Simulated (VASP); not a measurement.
**HfS2: band structure with PBE-EpsX**

The system is HfS2.

```xyz
3
Lattice="3.6397 0.0000 0.0000 -1.8198 3.1520 0.0000 0.0000 0.0000 6.0556" Properties=species:S:1:pos:R:3 pbc="T T T"
Hf    0.0000    0.0000    0.0000
S     0.0000    2.1014    1.4294
S     1.8198    1.0507    4.6262
```

The cell is a database's computed one.

- Program: VASP 6.6.1
- Task: band structure
- Functional: PBE-EpsX
- Potentials or basis: VASP PAW PBE potentials, release 64 (Hf_pv, S)
- Cutoff: 520 eV
- k mesh: 4 × 4 × 3
- Occupations: fermi-dirac, width 0.05 eV
- Spin: no spin polarisation
- Grid for exact exchange (PRECFOCK): Normal
- Exchange at q = 0: truncated
- Share of exact exchange: 0.1201
- Further INCAR settings: ALGO = Normal; EDIFF = 1e-06; NBANDS = 18

* Pressure: 0.8 GPa
* Largest force: 0.014 eV/Å
* Band gap on the k mesh: 1.99 eV, indirect (least direct gap 2.82 eV)
* Band gap along the path: 1.89 eV, indirect (least direct gap 2.74 eV)

Forces in eV/Å, atoms in the order of the input:
```
Hf   0.000  0.000  0.000
S    0.000  0.000  0.014
S    0.000  0.000 -0.014
```

Stress tensor (GPa, compression positive):
```
0.65 0.00 0.00
0.00 0.65 0.00
0.00 0.00 0.96
```

Levels at the corners of the path, in eV from the valence-band top:
| point | band 7 | band 8 | band 9 | band 10 | band 11 | band 12 | band 13 | band 14 | band 15 | band 16 |
| --- | --- | --- | --- | --- | --- | --- | --- | --- | --- | --- |
| Γ | -2.92 | -2.92 | -0.05 | -0.05 | -0.05 | 2.79 | 2.79 | 3.51 | 6.38 | 6.42 |
| M | -3.03 | -2.59 | -2.51 | -1.85 | -1.33 | 2.04 | 4.92 | 4.92 | 7.24 | 7.36 |
| M | -3.03 | -2.59 | -2.51 | -1.85 | -1.33 | 2.04 | 4.92 | 4.92 | 7.24 | 7.36 |
| K | -3.64 | -3.64 | -2.15 | -2.15 | -1.74 | 3.39 | 4.58 | 4.58 | 6.57 | 6.57 |
| K | -3.64 | -3.64 | -2.15 | -2.15 | -1.74 | 3.39 | 4.58 | 4.58 | 6.57 | 6.57 |
| Γ | -2.92 | -2.92 | -0.05 | -0.05 | -0.05 | 2.79 | 2.79 | 3.51 | 6.38 | 6.42 |
| Γ | -2.92 | -2.92 | -0.05 | -0.05 | -0.05 | 2.79 | 2.79 | 3.51 | 6.38 | 6.42 |
| A | -2.89 | -2.89 | -1.67 | -0.14 | -0.14 | 2.76 | 2.76 | 3.77 | 6.75 | 6.75 |
| A | -2.89 | -2.89 | -1.67 | -0.14 | -0.14 | 2.76 | 2.76 | 3.77 | 6.75 | 6.75 |
| L | -3.51 | -2.70 | -2.40 | -1.14 | -0.96 | 1.89 | 4.90 | 4.97 | 6.66 | 6.91 |
| L | -3.51 | -2.70 | -2.40 | -1.14 | -0.96 | 1.89 | 4.90 | 4.97 | 6.66 | 6.91 |
| H | -3.80 | -3.80 | -2.16 | -1.86 | -1.86 | 3.57 | 4.28 | 4.28 | 7.08 | 7.08 |
| H | -3.80 | -3.80 | -2.16 | -1.86 | -1.86 | 3.57 | 4.28 | 4.28 | 7.08 | 7.08 |
| A | -2.89 | -2.89 | -1.67 | -0.14 | -0.14 | 2.76 | 2.76 | 3.77 | 6.75 | 6.75 |
| L | -3.51 | -2.70 | -2.40 | -1.14 | -0.96 | 1.89 | 4.90 | 4.97 | 6.66 | 6.91 |
| M | -3.03 | -2.59 | -2.51 | -1.85 | -1.33 | 2.04 | 4.92 | 4.92 | 7.24 | 7.36 |
| K | -3.64 | -3.64 | -2.15 | -2.15 | -1.74 | 3.39 | 4.58 | 4.58 | 6.57 | 6.57 |
| H | -3.80 | -3.80 | -2.16 | -1.86 | -1.86 | 3.57 | 4.28 | 4.28 | 7.08 | 7.08 |

Run time: 60 min on 1 thread of AMD EPYC 9R14 (Zen 4) (shared host), peak memory 0.37 GiB.

Caveat: the k mesh is coarse (spacing up to 0.50 Å⁻¹), so the values aren't converged, least of all with exact exchange; the PAW data sets were made with another functional, which shifts forces and pressure a little; spin-orbit coupling is left out, which moves the levels of the heavy elements; the mesh misses the band edges, which the band path finds closer together.
